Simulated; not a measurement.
MnBr2:

```
CELL_PARAMETERS angstrom
3.82000 0.00000 0.00000
-1.91000 3.30822 0.00000
0.00000 0.00000 6.19000
ATOMIC_POSITIONS crystal
Br 0.66667 0.33333 0.75000
Br 0.33333 0.66667 0.25000
Mn 0.00000 0.00000 0.00000
```

Base run:

```yaml
Program: an electronic-structure code
Functional: PBEsol
Potentials_or_basis: all-electron LAPW, scalar-relativistic
Cutoff: 216 eV (chosen from the basis error)
Basis_error_allowed: 0.002 eV/atom
k_mesh: 8 × 8 × 5
Occupations: fermi-dirac, width 0.05 eV
Spin: collinear spin, ferromagnetic start
Starting_moments: "[0.0, 0.0, 4.0] μB"
```

Its results: band gap on the k mesh 1.36 eV, indirect (least direct gap 1.44 eV); pressure -1.4 GPa; net moment 5.00 μB per cell; site moments Br +0.12; Mn +4.55 μB; largest force 0.399 eV/Å.

**Question.** The run is repeated on the same cell with these changes: functional from PBEsol to LDA. What comes out?

**Answer.** Band gap on the k mesh 1.10 eV, indirect (least direct gap 1.17 eV); pressure -3.5 GPa; net moment 5.00 μB per cell; site moments Br +0.13; Mn +4.52 μB; largest force 0.546 eV/Å.

LDA binds more tightly than PBEsol, so the same cell stands under less pressure.

Caveats: the cell's inner coordinates are idealised or old, which leaves forces on the atoms; this functional lacks dispersion, which binds the layers, so the pressure and a relaxed spacing across them are unreliable (some runs).

Wall time of the runs with 3 atoms in the input: LDA band structure, 16 s; PBEsol band structure, 18 s. They ran on 4 threads of Arm Neoverse V2. Launch command: `dft run input.yaml --threads 4 --pin off --max-ram 12288MiB --backend cpu --events-out ev --progress --plain --runs-dir out`. The times give a sense of scale, and aren't a controlled comparison. The hosts were shared with other jobs. The program was a development build.
